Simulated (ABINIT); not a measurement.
SnS2 (Berndtite-2T):

```
Sn S
1.0
     3.63900    0.00000    0.00000
    -1.81950    3.15147    0.00000
     0.00000    0.00000    5.86800
Sn S
1 2
Direct
  0.00000 0.00000 0.00000
  0.66667 0.33333 0.75000
  0.33333 0.66667 0.25000
```

| Quantity | Value |
| --- | --- |
| Program | ABINIT 10.8.3 (patched build) |
| Task | relaxation of cell and atoms |
| Functional | LDA |
| Potentials or basis | JTH PAW LDA v2.0 sp |
| Cutoff | 544 eV |
| k mesh | 6 × 6 × 4 |
| Occupations | fermi-dirac, width 0.05 eV |
| Spin | no spin polarisation |

At the start: pressure 0.0 GPa; volume 22.43 Å³/atom.

Q: How do energy, volume and symmetry change on relaxing?

A: Over 13 steps the energy falls by 2.2 meV/atom and the volume is 21.80 Å³/atom (-2.8 %); space group P-3m1 (No. 164, to 0.05 Å).

Step by step:
```csv
step,energy change (eV),largest force (eV/Å),pressure (GPa),volume (Å³)
1,0.0000,0.0899,0.02,67.30
2,-0.0002,0.0815,-0.04,67.30
3,-0.0017,0.0154,-0.57,67.22
4,-0.0022,0.0426,-0.65,67.07
5,-0.0043,0.1038,-0.61,66.25
6,-0.0054,0.0852,-0.27,65.70
7,-0.0060,0.0282,0.10,65.41
8,-0.0062,0.0089,0.17,65.38
9,-0.0064,0.0135,0.19,65.38
10,-0.0065,0.0163,0.12,65.40
11,-0.0065,0.0068,0.03,65.42
12,-0.0065,0.0011,0.00,65.41
13,-0.0065,0.0000,0.00,65.41
```

Final structure:
```
Sn S
1.0
     3.64482    0.00000    0.00000
    -1.82241    3.15651    0.00000
     0.00000    0.00000    5.68532
Sn S
1 2
Cartesian
  0.0000 0.0000 0.0000
  1.8224 1.0522 4.2154
  0.0000 2.1043 1.4700
```

Caveat: this set keeps more shells in the core, which shifts pressures and gaps.

Time and hardware: the LDA cell relaxation behind this (3 atoms in its input) needed 3.4 min of wall time on one thread of Arm Neoverse V1. Command: `abinit run.abi > log 2>&1`. The host was shared, so the time is rough.
